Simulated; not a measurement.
# CaCl2: moving Ca off its site

CaCl2, Fm-3m, a = 6.710 Å (as given, not relaxed at this level: -0.2 GPa). This isn't the usual stable structure of the compound. The program: r2SCAN, PAW, 500 eV, Γ-centred 6×6×6 mesh on 3 atoms, Gaussian smearing 0.05 eV; no spin polarisation.

```yaml
crystal:
  lattice:
    - [0.00000, 3.35497, 3.35497]
    - [3.35497, 0.00000, 3.35497]
    - [3.35497, 3.35497, 0.00000]
  atoms:
    - { symbol: Ca, position: [0.00000, 0.00000, 0.00000] }
    - { symbol: Cl, position: [0.25000, 0.25000, 0.25000] }
    - { symbol: Cl, position: [0.75000, 0.75000, 0.75000] }
```

Atom 1 (Ca) moves by x along the unit vector (0.577, 0.577, 0.577), with its periodic images; all else is held. y is the free energy of the cell over the start, F the force along the path summed over the moved atoms. Symmetry makes y even in x.

| x (Å) | y (meV) | F (eV/Å) |
| --- | --- | --- |
| -0.1000 | 11.42 | 0.23 |
| -0.0500 | ? | ? |
| 0.0000 | 0.00 | 0.00 |
| 0.0250 | 0.70 | -0.06 |
| 0.0750 | 6.38 | -0.17 |
| 0.0875 | 8.71 | -0.20 |

Fit y = c2 x² + c4 x⁴ to the energies of the other rows, give the force constant, and predict energy and force of the missing row.

Least squares on the rows shown. y = 1124 x² + 1826 x⁴. The force constant is 2 c2 = 2.25 eV/Å² (for all images moving together, not for a lone atom). The force −dy/dx at the missing row is 0.11 eV/Å (computed 0.11). At x = -0.0500 the fit asked for gives 2.82 meV. The run gave 2.82 meV, the same to the digits shown.

Time and hardware: 5 of the runs behind this (r2SCAN single point; inputs of 3 atoms) took 3.1 to 7.8 s of wall time each (median 7.8 s), on one thread (processor not recorded). The program was a development build.
